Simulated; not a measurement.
## ¹²¹Sb nuclear quadrupole resonance in SbSBr

Cell: a structure deposited in the COD whose atoms were relaxed with PBE, the cell held.

```cif
data_SbSBr
_symmetry_space_group_name_H-M 'Pnma'
_symmetry_Int_Tables_number 62
_cell_length_a 8.2600
_cell_length_b 3.9700
_cell_length_c 9.7900
_cell_angle_alpha 90.000
_cell_angle_beta 90.000
_cell_angle_gamma 90.000
loop_
_atom_site_label
_atom_site_type_symbol
_atom_site_symmetry_multiplicity
_atom_site_Wyckoff_symbol
_atom_site_fract_x
_atom_site_fract_y
_atom_site_fract_z
Sb Sb 4 c 0.1213 0.2500 0.8668
S S 4 c 0.8358 0.2500 0.9535
Br Br 4 c 0.5152 0.2500 0.1773
```

One atom of each set is listed.

The numbers come from a DFT calculation (PBE, plane waves and PAW, scalar-relativistic, 420 eV cutoff, Γ-centred 4×7×3 k-points, Fermi–Dirac smearing 0.02 eV).

¹²¹Sb: I = 5/2, Q = -543.0 mb (year-2017 value). Static lattice, zero field.

(1) At which frequencies do the ¹²¹Sb NQR lines lie?

(2) And for ¹²³Sb (I = 7/2, Q = -692.0 mb) on Sb?

Answers

(1) For I = 5/2 and η = 0 the lines are 3|C_Q|/20 and twice that; η pulls their ratio below 2.

```
site  atoms  V_zz (10²¹ V/m²)  C_Q (MHz)     η  line frequencies (MHz)
  Sb      4            -19.57        257  0.15              39.5, 76.7
```

(2) C_Q scales with Q to 327 MHz, with lines at 25.3, 46.2, 70.0 MHz.

Without spin–orbit coupling (the program notes it for Sb) the gradients can shift by some per cent, and by up to a factor of two, as the program warns. With these PAW files V_zz is typically within 2 to 3 % of all-electron values, but misses above 10 % occur on Sb.

Time and hardware: the run behind this (12 atoms in its input) needed 1.8 min of wall time on one thread of Arm Neoverse V1. Launch command: `dft run input.yaml --threads 1 --pin off --max-ram 2560MiB --backend cpu --events-out ev --progress --plain --runs-dir out`. The host was shared, so the time is rough. The program was a development build.
